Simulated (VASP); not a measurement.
The system is InAs.

```xyz
4
Lattice="4.3114 0.0000 0.0000 -2.1557 3.7338 0.0000 0.0000 0.0000 7.0888" Properties=species:S:1:pos:R:3 pbc="T T T"
In    0.0000    2.4892    0.0042
In    2.1557    1.2446    3.5486
As    0.0000    2.4892    2.6577
As    2.1557    1.2446    6.2021
```

Measurements of this composition are mostly on another form, of space group No. 216.

| Item | Value |
| --- | --- |
| Program | VASP 6.6.1 |
| Task | relaxation of cell and atoms |
| Functional | PBE |
| Potentials or basis | VASP PAW PBE potentials, release 54 (In_d, As) |
| Cutoff | 600 eV |
| k mesh | 7 × 7 × 4 |
| Occupations | fermi-dirac, width 0.05 eV |
| Spin | no spin polarisation |

At the start: pressure 2.0 GPa; volume 28.53 Å³/atom.

Q: How do energy, volume and symmetry change on relaxing?

A: Over 3 steps the energy falls by 6.8 meV/atom and the volume is 29.64 Å³/atom (+3.9 %); space group P6_3mc (No. 186, to 0.05 Å).

Step by step:
| step | energy change (eV) | largest force (eV/Å) | pressure (GPa) | volume (Å³) |
| --- | --- | --- | --- | --- |
| 1 | 0.0000 | 0.0087 | 2.04 | 114.11 |
| 2 | -0.0239 | 0.0127 | -0.64 | 120.22 |
| 3 | -0.0273 | 0.0073 | 0.00 | 118.56 |

Final structure:
```yaml
crystal:
  lattice:
    - [4.36739, 0.00000, 0.00000]
    - [-2.18370, 3.78227, 0.00000]
    - [0.00000, 0.00000, 7.17756]
  atoms:
    - { symbol: In, position: [0.33333, 0.66667, 0.00063] }
    - { symbol: In, position: [0.66667, 0.33333, 0.50063] }
    - { symbol: As, position: [0.33333, 0.66667, 0.37487] }
    - { symbol: As, position: [0.66667, 0.33333, 0.87487] }
```

Cost: the PBE cell relaxation behind this (4 atoms in its input) took 73 s of wall time on one MPI rank of Intel Xeon 6975P-C (Granite Rapids). The command was `mpirun -np 1 vasp_std > vasp.out`. The host was shared, so the time is rough.
